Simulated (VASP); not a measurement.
RbCl: single point with r2SCAN

The system is RbCl.

```xyz
2
Lattice="3.9325 0.0000 0.0000 0.0000 3.9325 0.0000 0.0000 0.0000 3.9325" Properties=species:S:1:pos:R:3 pbc="T T T"
Rb    0.0000    0.0000    0.0000
Cl    1.9662    1.9662    1.9662
```

Measurements of this composition are mostly on another form, of space group No. 225.

```
Program                : VASP 6.6.1
Task                   : single point
Functional             : r2SCAN
Potentials or basis    : VASP PAW PBE potentials, release 64 (Rb_sv, Cl)
Cutoff                 : 520 eV
k mesh                 : 4 × 4 × 4
Occupations            : gaussian, width 0.01 eV
Spin                   : no spin polarisation
Dipole correction      : no
Further INCAR settings : ALGO = Normal; EDIFF = 1e-06; NBANDS = 15
```

```yaml
Pressure: 0.0 GPa
Band_gap_on_the_k_mesh: 5.76 eV, indirect (least direct gap 5.86 eV)
```

Levels at points of the mesh, in eV from the valence-band top:
```tsv
k point	band 4	band 5	band 6	band 7	band 8	band 9	band 10	band 11	band 12	band 13
(0.00, 0.00, 0.00)	-8.67	-8.67	-0.09	-0.09	-0.09	5.76	6.79	6.79	11.81	11.81
(0.50, 0.00, 0.00)	-8.60	-8.60	-1.51	-0.20	-0.20	8.17	8.92	9.11	10.51	11.52
(0.50, 0.50, 0.00)	-9.12	-8.55	-0.85	-0.85	0.00	6.86	7.65	9.60	9.60	12.75
(0.50, 0.50, 0.50)	-9.00	-9.00	-1.23	-1.23	-1.23	10.41	10.41	10.41	10.57	10.57
```

Wall time 28 s on 1 thread of Intel(R) Xeon(R) Platinum 8559C (Emerald Rapids), with other jobs on the host, peak memory 0.17 GiB.

Caveat: the PAW data sets were made with another functional, which shifts forces and pressure a little. r2SCAN opens gaps a little over a GGA but as a rule still falls short of measured ones.
